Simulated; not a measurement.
# Sb2Au under changes of volume

One of the cells (24.573 Å³/atom); the others are scaled copies at fixed shape and fractional positions:

```xyz
3
Lattice="0.0000 3.3280 3.3280 3.3280 0.0000 3.3280 3.3280 3.3280 0.0000" Properties=species:S:1:pos:R:3 pbc="T T T"
Au    0.0000    0.0000    0.0000
Sb    4.9920    4.9920    4.9920
Sb    1.6640    1.6640    1.6640
```

| Quantity | Value |
| --- | --- |
| Program | unnamed code |
| Functional | PBE |
| Potentials or basis | built-in PAW |
| Cutoff | 420 eV (not typed: the program's choice for these potentials) |
| k mesh | 7 × 7 × 7 |
| Occupations | fermi-dirac, width 0.05 eV |
| Spin | no spin polarisation |

```csv
volume (Å³/atom),energy over the lowest point (meV/atom),pressure (GPa)
23.099,177.63,17.5
23.590,128.80,14.4
24.082,88.78,11.7
24.573,?,?
25.064,31.64,7.1
25.556,12.97,5.1
26.047,0.00,3.4
```

What does the run at 24.573 Å³/atom give?

Energy over the lowest point 56.67 meV/atom; pressure 9.3 GPa.

Worked out: A Birch-Murnaghan fit of order 3 (a polynomial in V^(-2/3)) to the other rows has no minimum within the range. It gives 56.67 meV/atom at 24.573 Å³/atom, against the run's 56.67, and -dE/dV = 9.3 GPa, against 9.3.

Energies are extrapolated to zero smearing.

Cost: 7 timed runs behind this (PBE single point; inputs of 3 atoms) took 1.2 to 1.7 s of wall time each (median 1.3 s), on 2 threads of Arm Neoverse V2. Launch command: `dft run input.yaml --threads 2 --pin off --max-ram 5120MiB --backend cpu --events-out ev --progress --plain --runs-dir out`. The hosts were shared with other jobs. The program was a development build.
